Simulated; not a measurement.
# Ta2Se (P4/nmm): from the first guess to the electronic structure

What volume does Ta2Se (P4/nmm) take, and is it a metal or an insulator at this level? The pressure is brought towards zero step by step, and the electronic structure follows.

Method: DFT PBE, scalar-relativistic, plane waves, PAW.

The runs add the D3(BJ) dispersion term to the functional named.

## Step 1: The structure to begin with

Symmetry: P4/nmm, No. 129, tetragonal system. The conventional cell has a = 3.375 Å, b = 3.375 Å, c = 9.832 Å, α = 90.00°, β = 90.00°, γ = 90.00°. Ta (site symmetry 4mm) is surrounded by 4 Se at 2.67 Å and 4 Ta at 2.90 Å. Around Ta (site symmetry 4mm) lie 9 Ta at 2.83 to 3.17 Å and 1 Se at 2.84 Å. Around Se (site symmetry 4mm) lie 5 Ta at 2.67 to 2.84 Å.

Coordinates:

```cif
data_structure
_symmetry_space_group_name_H-M 'P4/nmm:1'
_symmetry_Int_Tables_number 129
_cell_length_a 3.3750
_cell_length_b 3.3750
_cell_length_c 9.8320
_cell_angle_alpha 90.000
_cell_angle_beta 90.000
_cell_angle_gamma 90.000
_cell_volume 111.99
loop_
_atom_site_label
_atom_site_type_symbol
_atom_site_symmetry_multiplicity
_atom_site_Wyckoff_symbol
_atom_site_fract_x
_atom_site_fract_y
_atom_site_fract_z
_atom_site_occupancy
Ta1 Ta 2 c 0.50000 0.00000 0.75530 1
Ta2 Ta 2 c 0.50000 0.00000 0.07760 1
Se1 Se 2 c 0.50000 0.00000 0.36650 1
```

## Step 2: Relaxing cell and atoms

input.yaml

```yaml
crystal:
  lattice:
    - [3.375, 0.0, 0.0]
    - [0.0, 3.375, 0.0]
    - [0.0, 0.0, 9.832]
  atoms:
    - { symbol: Ta, position: [0.5, 0.0, 0.7553] }
    - { symbol: Ta, position: [0.0, 0.5, 0.2447] }
    - { symbol: Ta, position: [0.5, 0.0, 0.0776] }
    - { symbol: Ta, position: [0.0, 0.5, 0.9224] }
    - { symbol: Se, position: [0.5, 0.0, 0.3665] }
    - { symbol: Se, position: [0.0, 0.5, 0.6335] }
basis:
  ecutwfc: 420
  ecutrho_ratio: 4
kpoints:
  mp_grid: { grid: [12, 12, 4] }
hamiltonian:
  xc: pbe
  dispersion: d3bj
scf:
  occupations: { method: gaussian, width: 0.05 }
output:
  forces: true
  stress: true
  eigenvalues: true
relax:
  f_tol: 0.01
  max_steps: 60
  cell: { stress_tol: 0.04 }
```

On the command line:

```console
$ dft run input.yaml --threads 2 --pin off --max-ram 5120MiB --backend cpu --events-out ev --progress --plain --runs-dir out
```

Log:

```text
Warning: RAYON_NUM_THREADS=2 ignored (pool sized by the plan → 2); use --threads N
Engine: dft, x86_64-unknown-linux-gnu
Pseudopotentials: kind: paw
Pseudopotential: Ta, paw, valence charge 13, recommended cutoff 420 eV (normal), Ta.paw
Pseudopotential: Se, paw, valence charge 16, recommended cutoff 420 eV (normal), Se.paw
Functional definition: PBE
  parameter kappa = 0.804
  parameter beta = 0.06672455060314922
  exchange = pbe_x(kappa = kappa, mu = beta*pi^2/3)
  correlation = pbe_c(beta = beta)
Crystal: 6 atoms, lattice volume = 111.993 Å³
Basis set: ecut = 420 eV, 2201 PW (Γ), exchange–correlation on 48×48×144 points (8 copies of the dense FFT grid, shifted against one another)
Bands: 51, of which v1, the nominal top of the filled ones, is band 42 counted from 1 (41 counted from 0)
Symmetry: 16 space group operations
Space group: P4/nmm (ITA 129), of the structure as read, at distance tolerance 4.8e-5 Å
k-points: 84 of 576
Non-local potential: Ta, projectors of the file, l = 0: 3, l = 1: 2, l = 2: 2, l = 3: 1
Non-local potential: Se, projectors of the file, l = 0: 2, l = 1: 2, l = 2: 3, l = 3: 1
PAW form: soft (Blöchl's): semilocal exchange-correlation on the pseudo side does not see the compensation charge
PAW one-centre angular grid: Ta, 590 points (default); XC on 64 Gauss nodes
PAW one-centre angular grid: Se, 590 points (default); XC on 64 Gauss nodes
Initial density: superposition of atomic densities (neutral atoms: chi_scale 0, normalization atom), corrected by the library's trained network
Initial wavefunctions: pseudopotential atomic-orbital guess
Functional: x = pbe(κ = 0.804, μ = 0.2195149727645171), c = pbe(β = 0.06672455060314922)
SCF iter   1: F=—  HF=-50673.272556 eV  |F-HF|=—  |Δ(HF+E_count)|=         —  Δρ=5.23e-3  dr2=3.76e-2  ethr=1.77e-3  ⟨swp⟩=6.1  Hψ=16008  notcnv=0  defer=30
preconditioner: auto → Kerker (q_TF=auto, 2.601 Å⁻¹)  [metal: Δε(μ)=0.003 eV  Ē_g=6.842 eV  σ=0.050 eV  W_gap=0.04  n_scr=28 (ndim 8)  ℏωp=19.8 eV  f_vac=0.000  D(μ)=3.46/eV (n_scr^D=26)]
SCF iter   2: F=—  HF=-50673.269897 eV  |F-HF|=—  |Δ(HF+E_count)|=   2.66e-3  Δρ=3.09e-3  dr2=1.74e-2  ethr=4.48e-5  ⟨swp⟩=1.3  Hψ=4991  notcnv=0  defer=51
SCF iter   3: F=—  HF=-50673.268259 eV  |F-HF|=—  |Δ(HF+E_count)|=   1.64e-3  Δρ=4.16e-4  dr2=1.30e-3  ethr=2.08e-5  ⟨swp⟩=2.0  Hψ=5192  notcnv=0  defer=51
SCF iter   4: F=—  HF=-50673.268136 eV  |F-HF|=—  |Δ(HF+E_count)|=   1.23e-4  Δρ=1.38e-4  dr2=9.88e-5  ethr=1.54e-6  ⟨swp⟩=2.0  Hψ=4805  notcnv=0  defer=51
SCF iter   5: F=—  HF=-50673.268149 eV  |F-HF|=—  |Δ(HF+E_count)|=   1.30e-5  Δρ=5.06e-5  dr2=1.36e-5  ethr=1.18e-7  ⟨swp⟩=2.0  Hψ=5034  notcnv=0  defer=51
SCF iter   6: F=—  HF=-50673.268148 eV  |F-HF|=—  |Δ(HF+E_count)|=   1.18e-6  Δρ=1.71e-5  dr2=1.13e-6  ethr=1.62e-8  ⟨swp⟩=2.0  Hψ=7118  notcnv=0  defer=51
SCF iter   7: F=—  HF=-50673.268148 eV  |F-HF|=—  |Δ(HF+E_count)|=   6.93e-7  Δρ=9.79e-6  dr2=1.72e-7  ethr=1.35e-9  ⟨swp⟩=2.0  Hψ=7162  notcnv=0  defer=51
SCF iter   8: F=-50673.268148 eV  HF=-50673.268148 eV  |F-HF|=2.23e-9  |Δ(HF+E_count)|=   2.19e-8  Δρ=3.34e-6  dr2=2.17e-8  ethr=1.19e-10  ⟨swp⟩=9.4  Hψ=17224  notcnv=0
SCF 1 converged in 8 iterations: F = -50673.268148 eV  dr2 = 2.17e-8
relax step   1: F+E_penalty+E_count = -50673.26814764 eV  Δ(F+E_penalty+E_count) = +0.000e0 eV  max|allowed force component| = 1.319e-1 eV/Å  Δτ_max = 0.0000 Å  P = -2.130 GPa  Ω = 111.993 Å³  (8 SCF iters, dr2 threshold 1.00e-7 eV, accepted)
Crystal: 6 atoms, lattice volume = 102.267 Å³
Basis set: ecut = 420 eV, 2031 PW (Γ), exchange–correlation on 48×48×144 points (8 copies of the dense FFT grid, shifted against one another)
Initial density: handed on by an earlier stage of this run
Initial wavefunctions: those handed on with the density
SCF iter   1: F=—  HF=-50674.559555 eV  |F-HF|=—  |Δ(HF+E_count)|=         —  Δρ=3.80e-2  dr2=1.61e1  ethr=3.10e-3  ⟨swp⟩=8.8  Hψ=16344  notcnv=0  defer=5
preconditioner: auto → Kerker (q_TF=auto, 2.640 Å⁻¹)  [metal: Δε(μ)=0.034 eV  Ē_g=6.924 eV  σ=0.050 eV  W_gap=0.35  n_scr=26 (ndim 8)  ℏωp=20.8 eV  f_vac=0.000  D(μ)=2.91/eV (n_scr^D=18)]
SCF iter   2: F=—  HF=-50673.621661 eV  |F-HF|=—  |Δ(HF+E_count)|=   9.38e-1  Δρ=1.94e-2  dr2=5.39e0  ethr=3.10e-3  ⟨swp⟩=2.5  Hψ=5540  notcnv=0  defer=287
SCF iter   3: F=—  HF=-50673.127425 eV  |F-HF|=—  |Δ(HF+E_count)|=   4.94e-1  Δρ=7.25e-3  dr2=5.63e-1  ethr=3.10e-3  ⟨swp⟩=2.8  Hψ=5642  notcnv=0  defer=287
SCF iter   4: F=—  HF=-50673.070681 eV  |F-HF|=—  |Δ(HF+E_count)|=   5.67e-2  Δρ=4.55e-3  dr2=4.16e-2  ethr=6.70e-4  ⟨swp⟩=2.8  Hψ=8804  notcnv=0  defer=263
SCF iter   5: F=—  HF=-50673.060171 eV  |F-HF|=—  |Δ(HF+E_count)|=   1.05e-2  Δρ=1.71e-3  dr2=6.09e-3  ethr=4.95e-5  ⟨swp⟩=2.0  Hψ=7285  notcnv=0  defer=263
SCF iter   6: F=—  HF=-50673.059811 eV  |F-HF|=—  |Δ(HF+E_count)|=   3.60e-4  Δρ=4.36e-4  dr2=2.11e-4  ethr=7.25e-6  ⟨swp⟩=2.0  Hψ=5753  notcnv=0  defer=263
SCF iter   7: F=—  HF=-50673.059839 eV  |F-HF|=—  |Δ(HF+E_count)|=   2.79e-5  Δρ=8.46e-5  dr2=1.65e-5  ethr=2.51e-7  ⟨swp⟩=2.0  Hψ=6973  notcnv=0  defer=263
SCF iter   8: F=—  HF=-50673.059841 eV  |F-HF|=—  |Δ(HF+E_count)|=   2.10e-6  Δρ=2.97e-5  dr2=8.64e-7  ethr=1.96e-8  ⟨swp⟩=2.0  Hψ=7187  notcnv=0  defer=263
SCF iter   9: F=-50673.059841 eV  HF=-50673.059841 eV  |F-HF|=8.05e-9  |Δ(HF+E_count)|=   8.45e-8  Δρ=5.33e-6  dr2=3.97e-8  ethr=7.14e-10  ⟨swp⟩=11.2  Hψ=20565  notcnv=0
SCF 2 converged in 9 iterations: F = -50673.059841 eV  dr2 = 3.97e-8
relax step   2: F+E_penalty+E_count = -50673.05984143 eV  Δ(F+E_penalty+E_count) = +2.083e-1 eV  max|allowed force component| = 9.295e-1 eV/Å  Δτ_max = 0.1879 Å  P = +8.831 GPa  Ω = 102.267 Å³  energy of the carried Pulay correction = +2.791e-3 eV  (9 SCF iters, dr2 threshold 6.00e-7 eV, rejected (line search))
Crystal: 6 atoms, lattice volume = 109.995 Å³
Basis set: ecut = 420 eV, 2145 PW (Γ), exchange–correlation on 48×48×144 points (8 copies of the dense FFT grid, shifted against one another)
SCF iter   1: F=—  HF=-50674.432116 eV  |F-HF|=—  |Δ(HF+E_count)|=         —  Δρ=3.26e-2  dr2=1.40e1  ethr=3.10e-3  ⟨swp⟩=8.1  Hψ=17297  notcnv=0  defer=8
preconditioner: auto → Kerker (q_TF=auto, 2.608 Å⁻¹)  [metal: Δε(μ)=0.005 eV  Ē_g=7.136 eV  σ=0.050 eV  W_gap=0.06  n_scr=28 (ndim 8)  ℏωp=20.0 eV  f_vac=0.002  D(μ)=4.99/eV (n_scr^D=48)]
SCF iter   2: F=—  HF=-50673.786096 eV  |F-HF|=—  |Δ(HF+E_count)|=   6.46e-1  Δρ=1.85e-2  dr2=5.77e0  ethr=3.10e-3  ⟨swp⟩=2.2  Hψ=5425  notcnv=0  defer=170
SCF iter   3: F=—  HF=-50673.322595 eV  |F-HF|=—  |Δ(HF+E_count)|=   4.64e-1  Δρ=5.84e-3  dr2=2.70e-1  ethr=3.10e-3  ⟨swp⟩=3.0  Hψ=5964  notcnv=0  defer=172
SCF iter   4: F=—  HF=-50673.294970 eV  |F-HF|=—  |Δ(HF+E_count)|=   2.76e-2  Δρ=2.67e-3  dr2=2.57e-2  ethr=3.21e-4  ⟨swp⟩=2.7  Hψ=8713  notcnv=0  defer=234
SCF iter   5: F=—  HF=-50673.286810 eV  |F-HF|=—  |Δ(HF+E_count)|=   8.16e-3  Δρ=1.11e-3  dr2=2.16e-3  ethr=3.06e-5  ⟨swp⟩=2.0  Hψ=7354  notcnv=0  defer=234
SCF iter   6: F=—  HF=-50673.287543 eV  |F-HF|=—  |Δ(HF+E_count)|=   7.33e-4  Δρ=3.59e-4  dr2=2.76e-4  ethr=2.57e-6  ⟨swp⟩=2.0  Hψ=5444  notcnv=0  defer=234
SCF iter   7: F=—  HF=-50673.287595 eV  |F-HF|=—  |Δ(HF+E_count)|=   5.12e-5  Δρ=9.64e-5  dr2=1.54e-5  ethr=3.29e-7  ⟨swp⟩=2.0  Hψ=5234  notcnv=0  defer=234
SCF iter   8: F=—  HF=-50673.287619 eV  |F-HF|=—  |Δ(HF+E_count)|=   2.48e-5  Δρ=2.30e-5  dr2=9.27e-7  ethr=1.83e-8  ⟨swp⟩=2.0  Hψ=5296  notcnv=0  defer=234
SCF iter   9: F=—  HF=-50673.287619 eV  |F-HF|=—  |Δ(HF+E_count)|=   9.57e-7  Δρ=6.18e-6  dr2=5.96e-8  ethr=1.10e-9  ⟨swp⟩=2.0  Hψ=5405  notcnv=0  defer=234
SCF iter  10: F=—  HF=-50673.287618 eV  |F-HF|=—  |Δ(HF+E_count)|=   6.98e-9  Δρ=9.60e-7  dr2=7.92e-10  ethr=7.10e-11  ⟨swp⟩=2.0  Hψ=5393  notcnv=0  defer=234
SCF iter  11: F=—  HF=-50673.287618 eV  |F-HF|=—  |Δ(HF+E_count)|=  3.57e-10  Δρ=2.41e-7  dr2=5.00e-11  ethr=1.00e-12  ⟨swp⟩=2.4  Hψ=6774  notcnv=0  defer=234
SCF iter  12: F=-50673.287618 eV  HF=-50673.287618 eV  |F-HF|=0.00e0  |Δ(HF+E_count)|=  3.64e-11  Δρ=5.66e-8  dr2=5.08e-12  ethr=1.00e-12  ⟨swp⟩=11.2  Hψ=18015  notcnv=0
SCF 3 converged in 12 iterations: F = -50673.287618 eV  dr2 = 5.08e-12
relax step   3: F+E_penalty+E_count = -50673.28761849 eV  Δ(F+E_penalty+E_count) = -1.947e-2 eV  max|allowed force component| = 4.211e-2 eV/Å  Δτ_max = 0.0401 Å  P = -0.532 GPa  Ω = 109.995 Å³  energy of the carried Pulay correction = +5.533e-4 eV  (12 SCF iters, accepted)
[... 11 lines left out ...]
relax step   4: F+E_penalty+E_count = -50673.28921483 eV  Δ(F+E_penalty+E_count) = -1.596e-3 eV  max|allowed force component| = 4.660e-2 eV/Å  Δτ_max = 0.0099 Å  P = -0.262 GPa  Ω = 109.589 Å³  energy of the carried Pulay correction = +6.668e-4 eV  (6 SCF iters, dr2 threshold 6.00e-7 eV, accepted)
[... 11 lines left out ...]
relax step   5: F+E_penalty+E_count = -50673.29055430 eV  Δ(F+E_penalty+E_count) = -1.339e-3 eV  max|allowed force component| = 2.800e-2 eV/Å  Δτ_max = 0.0255 Å  P = -0.049 GPa  Ω = 108.827 Å³  energy of the carried Pulay correction = +8.814e-4 eV  (7 SCF iters, dr2 threshold 4.06e-7 eV, accepted)
[... 11 lines left out ...]
relax step   6: F+E_penalty+E_count = -50673.29034074 eV  Δ(F+E_penalty+E_count) = +2.136e-4 eV  max|allowed force component| = 2.633e-2 eV/Å  Δτ_max = 0.0061 Å  P = +0.427 GPa  Ω = 108.684 Å³  energy of the carried Pulay correction = +9.218e-4 eV  (7 SCF iters, dr2 threshold 4.90e-8 eV, rejected (line search))
[... 13 lines left out ...]
relax step   7: F+E_penalty+E_count = -50673.29066459 eV  Δ(F+E_penalty+E_count) = -1.103e-4 eV  max|allowed force component| = 8.561e-3 eV/Å  Δτ_max = 0.0030 Å  P = +0.009 GPa  Ω = 108.855 Å³  energy of the carried Pulay correction = +8.734e-4 eV  (9 SCF iters, accepted)
[... 13 lines left out ...]
relax step   8: F+E_penalty+E_count = -50673.29069926 eV  Δ(F+E_penalty+E_count) = -3.467e-5 eV  max|allowed force component| = 1.080e-3 eV/Å  Δτ_max = 0.0046 Å  P = -0.007 GPa  Ω = 108.990 Å³  energy of the carried Pulay correction = +8.353e-4 eV  (9 SCF iters, accepted)
Initial wavefunctions: pseudopotential atomic-orbital guess (no wavefunctions were taken with the density)
iter 1 solved again at ethr=1.71e-8 eV; its pass at ethr=3.10e-3 eV (dr2=1.44e-5 eV) is discarded
SCF iter   1: F=—  HF=-50673.289944 eV  |F-HF|=—  |Δ(HF+E_count)|=         —  Δρ=4.17e-5  dr2=2.12e-7  ethr=1.71e-8  ⟨swp⟩=3.7  Hψ=29022  notcnv=0
preconditioner: auto → Kerker (q_TF=auto, 2.612 Å⁻¹)  [metal: Δε(μ)=0.013 eV  Ē_g=6.945 eV  σ=0.050 eV  W_gap=0.15  n_scr=28 (ndim 8)  ℏωp=20.1 eV  f_vac=0.000  D(μ)=3.11/eV (n_scr^D=18)]
SCF iter   2: F=—  HF=-50673.289966 eV  |F-HF|=—  |Δ(HF+E_count)|=   2.28e-5  Δρ=2.22e-5  dr2=6.43e-8  ethr=2.53e-10  ⟨swp⟩=2.0  Hψ=7355  notcnv=0
SCF iter   3: F=—  HF=-50673.289967 eV  |F-HF|=—  |Δ(HF+E_count)|=   8.89e-8  Δρ=4.23e-6  dr2=3.12e-9  ethr=7.66e-11  ⟨swp⟩=2.0  Hψ=6362  notcnv=0
SCF iter   4: F=—  HF=-50673.289967 eV  |F-HF|=—  |Δ(HF+E_count)|=   3.39e-9  Δρ=5.94e-7  dr2=3.40e-10  ethr=3.72e-12  ⟨swp⟩=2.0  Hψ=7742  notcnv=0
iter 5 did not close the SCF: its close was put off for the readings that it lacked (scf_convergence_deferred on its scf_iter line)
SCF iter   5: F=-50673.289967 eV  HF=-50673.289967 eV  |F-HF|=2.91e-11  |Δ(HF+E_count)|=  7.28e-11  Δρ=7.17e-8  dr2=3.43e-11  ethr=1.00e-12  ⟨swp⟩=1.0  Hψ=4284  notcnv=0
SCF iter   6: F=-50673.289967 eV  HF=-50673.289967 eV  |F-HF|=7.28e-12  |Δ(HF+E_count)|=    0.00e0  Δρ=2.69e-8  dr2=7.64e-12  ethr=1.00e-12  ⟨swp⟩=3.0  Hψ=13417  notcnv=0
SCF 9 converged in 6 iterations: F = -50673.289967 eV  dr2 = 7.64e-12
relax step   9: F+E_penalty+E_count = -50673.28996655 eV  Δ(F+E_penalty+E_count) = +7.327e-4 eV  max|allowed force component| = 1.026e-3 eV/Å  Δτ_max = 0.0000 Å  P = -0.015 GPa  Ω = 108.990 Å³  stress off target by 2.54e-2 GPa  SCF on the basis re-selected at this cell (its energy is not comparable with the rows above)  (6 SCF iters)
basis re-selected at this cell: Δ(F+E_penalty+E_count) = +7.327e-4 eV, ΔP = -0.007 GPa vs the last step (what re-selecting the basis moved, of the pressure what is left beyond the Pulay correction that the steps carried, after the strain that the cell walked since its last selection, with what the two solves' SCF thresholds leave and, on support functions, any second-order correction that the steps lacked; it is no measure of the basis error at this ecutwfc). This SCF's stress stands 2.54e-2 GPa from its target on what of the cell is left free (relax.cell.stress_tol is 4.00e-2 GPa) and its largest allowed force component is 1.03e-3 eV/Å (relax.f_tol is 1.00e-2 eV/Å): within both
SCF converged after 6 iterations
Free energy (F): -50673.289967 eV
Harris-Foulkes:  -50673.289967 eV  (|F-HF|=7.28e-12)
Internal energy: -50673.286083 eV  (E = F + TS)
E sigma→0 (E₀):  -50673.288025 eV
Entropy (-TS):   -0.003884 eV (-0.647 meV/atom)
Fermi energy:    17.559236 eV
--- Per-component energies (eV) ---
  E_band       = -1033.452590
  E_kinetic    = 1708.769120
  E_local      = -6449.063308  (includes V_loc(G=0)·N_el)
  E_nonlocal   = -1131.196209
  E_hartree    = 2936.027753
  E_xc         = -1086.194056
  E_vxc        = -1017.973363  (∫ρ·V_xc dr)
  E_paw        = -37410.410267  (= ΣΔE_a)
  E_vpaw       = -16.043764  (= ΣTr[D̂ρ^β])
  E_aug_tail   = -0.000595  (compensation charges beyond the density's cutoff)
  E_ewald      = -9237.650144
  E_disp       = -3.568377  (pairwise vdW)
  E_smearing   = -0.003884  (= −TS)
  E_closure    = -0.000000  (closes the sum)
  Σ components = -50673.289967   (vs F -50673.289967, Δ=0.00e0)
--- Forces (eV/Å), atoms counted from 1 ---
  atom   1  Ta    -0.00000000     0.00000000     0.00102561
  atom   2  Ta    -0.00000000     0.00000000    -0.00102561
  atom   3  Ta     0.00000000     0.00000000     0.00048455
  atom   4  Ta     0.00000000     0.00000000    -0.00048455
  atom   5  Se     0.00000000     0.00000000    -0.00046725
  atom   6  Se     0.00000000     0.00000000     0.00046725
  max |Σ_I F_I| component: 4.61e-19 eV/Å
--- Stress (GPa, compression-positive) ---
       -0.009182       0.000000       0.000000
        0.000000      -0.009182       0.000000
        0.000000       0.000000      -0.025361
  P = ⅓ Tr σ = -0.0146 GPa (-0.146 kbar)
--- Band table (eV; the first three rows and the last of 84) ---
  k-point 0: bands = ["-50.8112", "-50.8104", "-49.9364", "-49.8170", "-31.4571", "-31.4566", "-31.4505", "-31.4505", "-31.4490", "-31.4490", "-31.4336", "-31.4329", "-31.4290", "-31.4285", "-17.3914", "-17.3914", "-17.3714", "-17.3714", "-17.3264", "-17.2785", "-16.7168", "-16.5349", "-16.5349", "-16.2972", "-16.0483", "-16.0483", "1.5953", "2.4592", "9.4958", "11.7187", "12.1605", "13.3022", "13.5184", "14.2118", "14.2118", "14.2669", "14.9642", "14.9642", "16.2491", "17.4078", "17.7210", "17.7210", "17.9299", "17.9299", "18.2422", "18.5182", "19.3326", "19.6577", "19.9681", "20.0284", "20.0284"]
  k-point 1: bands = ["-50.8113", "-50.8104", "-49.9364", "-49.8170", "-31.4571", "-31.4566", "-31.4505", "-31.4505", "-31.4490", "-31.4490", "-31.4336", "-31.4329", "-31.4290", "-31.4285", "-17.3913", "-17.3913", "-17.3715", "-17.3715", "-17.3270", "-17.2778", "-16.7167", "-16.5349", "-16.5349", "-16.2973", "-16.0483", "-16.0483", "1.6062", "2.4435", "9.6735", "10.9921", "12.8459", "13.3088", "13.5224", "14.2165", "14.2165", "14.2479", "14.9570", "14.9570", "16.2804", "17.4093", "17.7195", "17.7195", "17.9209", "17.9209", "18.2384", "18.3450", "18.9254", "19.6026", "19.9728", "20.0910", "20.0910"]
  k-point 2: bands = ["-50.8113", "-50.8104", "-49.9364", "-49.8170", "-31.4571", "-31.4566", "-31.4505", "-31.4505", "-31.4490", "-31.4490", "-31.4336", "-31.4329", "-31.4290", "-31.4285", "-17.3913", "-17.3913", "-17.3715", "-17.3715", "-17.3276", "-17.2772", "-16.7167", "-16.5349", "-16.5349", "-16.2974", "-16.0483", "-16.0483", "1.6174", "2.4274", "10.0630", "10.3517", "13.2886", "13.3155", "13.4833", "14.2213", "14.2213", "14.2290", "14.9497", "14.9497", "16.3118", "17.4108", "17.7183", "17.7183", "17.9119", "17.9119", "18.2164", "18.2345", "18.5419", "19.5483", "19.9774", "20.1572", "20.1572"]
  k-point 83: bands = ["-50.7964", "-50.7964", "-49.8670", "-49.8670", "-31.4550", "-31.4550", "-31.4516", "-31.4516", "-31.4496", "-31.4496", "-31.4349", "-31.4349", "-31.4237", "-31.4237", "-17.6034", "-17.6034", "-17.5574", "-17.5574", "-17.2288", "-17.2288", "-16.7410", "-16.7410", "-16.5102", "-16.5102", "-16.0798", "-16.0798", "3.4707", "3.4707", "10.8579", "10.8579", "11.8817", "11.8817", "12.1522", "12.1522", "14.4115", "14.4115", "15.4920", "15.4920", "15.6179", "15.6179", "17.1906", "17.1906", "18.2566", "18.2566", "20.4171", "20.4171", "20.8430", "20.8430", "20.9409", "20.9409", "21.3159"]
--- Relaxed structure (8 steps of the walk, 6 accepted, 1 SCFs on fresh bases) ---
  F+E_penalty+E_count = -50673.28996655 eV   max|allowed force component| = 1.026e-3 eV/Å   (the final SCF, on the basis selected at the relaxed cell)
  cell:  # Å, volume = 108.9904 Å³
    - [3.3624442617301047, 0.0, 0.0]
    - [-8.428128310902051e-36, 3.3624442617301047, 0.0]
    - [0.0, 0.0, 9.640019072090803]
  atoms:
    - { symbol: Ta, position: [0.5, -4.458171167563046e-37, 0.7513125112430817] }
    - { symbol: Ta, position: [4.857549001323902e-36, 0.5, 0.2486874887569182] }
    - { symbol: Ta, position: [0.5, 4.949564277948511e-53, 0.07845729000209345] }
    - { symbol: Ta, position: [-4.922563997517528e-37, 0.5, 0.9215427099979067] }
    - { symbol: Se, position: [0.5, -8.916342335126093e-37, 0.3727792288624589] }
    - { symbol: Se, position: [-1.3281634936698243e-36, 0.5, 0.627220771137541] }
```

Run time: 5.5 min. Hardware: 2 threads of AMD EPYC (Zen 3), shared host; peak memory 0.68 GiB.

Step by step:

```csv
step,energy from step 1 (meV/atom),largest force component (eV/Å),pressure (GPa),volume (Å³/atom)
1,0.0,0.132,-2.13,18.665
2,34.7,0.929,8.83,17.044
3,-3.2,0.042,-0.53,18.332
4,-3.5,0.047,-0.26,18.265
5,-3.7,0.028,-0.05,18.138
6,-3.7,0.026,0.43,18.114
7,-3.8,0.009,0.01,18.143
8,-3.8,0.001,-0.01,18.165
9,-3.6,0.001,-0.01,18.165
```

Step 1 is the start. Steps 2, 6 were tried and not accepted. Step 9 repeats the geometry before it on a plane-wave basis chosen anew for the final cell, which shifts the energy by +0.1 meV/atom. The run keeps the 16 symmetry operations that it found, so it can't reach a distortion that breaks them.

Read off: volume 18.165 Å³/atom, pressure -0.01 GPa, metallic.

## Step 3: The cell, before and after

How the cell compares, before and after:

| cell as typed | before | after | change |
| --- | --- | --- | --- |
| a (Å) | 3.375 | 3.362 | -0.4 % |
| b (Å) | 3.375 | 3.362 | -0.4 % |
| c (Å) | 9.832 | 9.640 | -2.0 % |
| volume (Å³/atom) | 18.665 | 18.165 | -2.7 % |
| shortest distance (Å) | 2.670 | 2.662 | -0.3 % |
| space group | P4/nmm | P4/nmm | same |

(Part 1 of 2 ends here.)
